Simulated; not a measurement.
# TiCl3: energies, forces and stress near the listed structure

How near equilibrium is the listed cell of TiCl3 at this level of theory?

Program: an electronic-structure code. Level of theory: DFT r2SCAN, scalar-relativistic, plane waves, PAW. These are calculated values, not measurements.

### 1 The structure to begin with

Symmetry: C2/m, No. 12, monoclinic system. Conventional cell: a = 5.998 Å, b = 10.468 Å, c = 6.170 Å, α = 90.00°, β = 90.17°, γ = 90.00°. Ti (site symmetry 2) has 6 Cl at 2.37 to 2.45 Å as nearest neighbours. Cl (site symmetry m) has 2 Ti at 2.45 Å as nearest neighbours. Cl (site symmetry 1) is surrounded by 2 Ti at 2.37 to 2.45 Å.

Coordinates:

```xyz
8
Lattice="2.9990 -5.2342 0.0000 2.9990 5.2342 0.0000 -0.0179 0.0000 6.1699" Properties=species:S:1:pos:R:3 pbc="T T T"
Ti    2.9990    1.8492    0.0000
Ti    2.9990   -1.8492    0.0000
Cl    3.9259    0.0000    1.3154
Cl    2.0541    0.0000    4.8545
Cl    4.0233    3.4172    1.4466
Cl    4.0233   -3.4172    1.4466
Cl    1.9567    3.4172    4.7233
Cl    1.9567   -3.4172    4.7233
```

The structure comes from the Materials Project (structure only).

### 2 Probe: one point at the start

Contents of input.yaml:

```yaml
crystal:
  lattice:
    - [2.9989562933, -5.234171235, 0.0]
    - [2.9989562933, 5.234171235, 0.0]
    - [-0.017877073, 0.0, 6.1698947979]
  atoms:
    - { symbol: Ti, position: [0.32335174, 0.67664826, 0.0], spin: 1.0 }
    - { symbol: Ti, position: [0.67664826, 0.32335174, 0.0], spin: 1.0 }
    - { symbol: Cl, position: [0.65518537, 0.65518537, 0.21318945] }
    - { symbol: Cl, position: [0.34481463, 0.34481463, 0.78681055] }
    - { symbol: Cl, position: [0.34505549, 0.99792175, 0.23446033] }
    - { symbol: Cl, position: [0.99792175, 0.34505549, 0.23446033] }
    - { symbol: Cl, position: [0.00207825, 0.65494451, 0.76553967] }
    - { symbol: Cl, position: [0.65494451, 0.00207825, 0.76553967] }
basis:
  ecutwfc: 500
kpoints:
  mp_grid: { grid: [4, 4, 4] }
hamiltonian:
  xc: r2scan
scf:
  occupations: { method: gaussian, width: 0.1 }
  lower_state_search: "off"
output:
  forces: true
  stress: true
  eigenvalues: true
  populations: true
magnetization:
  spin_polarized: true
```

Command:

```console
$ dft run input.yaml --threads 1 --pin off --max-ram 2560MiB --backend cpu --events-out ev --progress --plain --runs-dir out
```

Output (excerpt; [...] marks lines left out):

```text
Warning: RAYON_NUM_THREADS=1 ignored (pool sized by the plan → 1); use --threads N
[...]
Pseudopotentials: kind: paw
Pseudopotential: Ti, paw, valence charge 12, recommended cutoff 500 eV (meta_gga), Ti.paw
Pseudopotential: Cl, paw, valence charge 7, recommended cutoff 500 eV (meta_gga), Cl.paw
Functional definition: r2SCAN
[...]
Crystal: 8 atoms, lattice volume = 193.698 Å³
Basis set: ecut = 500 eV, 4883 PW (Γ), exchange–correlation on 180×180×180 points (64 copies of the dense FFT grid, shifted against one another)
Bands: 42, of which v1, the nominal top of the filled ones, is band 33 counted from 1 (32 counted from 0)
Symmetry: 4 space group operations
Space group: C2/m (ITA 12), of the structure as read, at distance tolerance 5.8e-5 Å
Magnetic group: BNS 12.58 (UNI 65), of the structure as read, at distance tolerance 5.8e-5 Å
k-points: 24 of 64
[...]
Starting moments: Σ|m| = 2 μB on 2 of 8 sites
[...]
SCF iter   1: F=-11435.884855 eV  HF=-11533.851309 eV  |F-HF|=9.80e1  |Δ(HF+E_count)|=         —  Δρ=8.68e-2 (↑8.68e-2 ↓6.76e-2)  dr2=1.05e2  dr2_τ=5.66e-1  dr2_m=2.57e-1  M=2.000 μB ∫|m|=3.245 μB  β_m=1.00  ethr=3.10e-3  ⟨swp⟩=7.1  Hψ=8961  notcnv=0
[...]
spin=Collinear: Kerker preconditioning applied to the charge; magnetization (m = ρ↑ − ρ↓) channel mixes plain (no charge-response kernel on spin).
[...]
SCF converged after 19 iterations
Magnetization: 2.0000 μB (34.0000 up, 32.0000 down)
Absolute magnetization: 2.2219 μB (∫|ρ↑−ρ↓|, with the PAW one-centre terms)
Spin contamination: 0.0176 ħ² per cell (⟨S²⟩ above its minimum at these occupations)
[...]
Free energy (F): -11525.172725 eV
[...]
E sigma→0 (E₀):  -11525.171759 eV
Entropy (-TS):   -0.001930 eV (-0.241 meV/atom)
Fermi energy:    4.837135 eV
[...]
--- Forces (eV/Å), atoms counted from 1 ---
  atom   1  Ti     0.00000000     0.00074688     0.00000000
  atom   2  Ti     0.00000000    -0.00074688     0.00000000
  atom   3  Cl     0.00907321     0.00000000    -0.00003497
  atom   4  Cl    -0.00907321     0.00000000     0.00003497
  atom   5  Cl     0.00012831    -0.00153127    -0.02214548
  atom   6  Cl     0.00012831     0.00153127    -0.02214548
  atom   7  Cl    -0.00012831    -0.00153127     0.02214548
  atom   8  Cl    -0.00012831     0.00153127     0.02214548
[...]
--- Stress (GPa, compression-positive) ---
       -0.006787       0.000000       0.040564
        0.000000      -0.071699       0.000000
        0.040569       0.000000      -0.125814
  P = ⅓ Tr σ = -0.0681 GPa (-0.681 kbar)
--- Band table (eV; the first three rows and the last of 48) ---
[...]
--- Löwdin populations: 8 sites ---
  site symbol       q [e]    m [muB]
     0     Ti     10.9652     1.0072
     1     Ti     10.9652     1.0072
     2     Cl      7.3332    -0.0108
     3     Cl      7.3332    -0.0108
     4     Cl      7.2784    -0.0069
     5     Cl      7.2784    -0.0069
     6     Cl      7.2784    -0.0069
     7     Cl      7.2784    -0.0069
  spilling = 0.004389 (of n_electrons = 66.000000)
```

Run time: 54 s. Hardware: 1 thread of Intel Xeon 6975P-C (Granite Rapids), shared host; peak memory 1.1 GiB.

Site by site:

```tsv
atom	moment in the atom's sphere (μB)	Löwdin electrons
Ti1	0.77	10.97
Ti2	0.77	10.97
Cl3	-0.01	7.33
Cl4	-0.01	7.33
Cl5	0.00	7.28
Cl6	0.00	7.28
Cl7	0.00	7.28
Cl8	0.00	7.28
```

The Löwdin counts miss 0.29 of the 66 electrons, which the atomic orbitals do not span, so they are no charges.

The probe gives pressure -0.1 GPa, largest force 0.02 eV/Å, gap on this mesh 0.09 eV. By this gap the next run takes a mesh of 8×8×6 and a smearing of 0.01 eV.

(Part 1 of 2 ends here.)
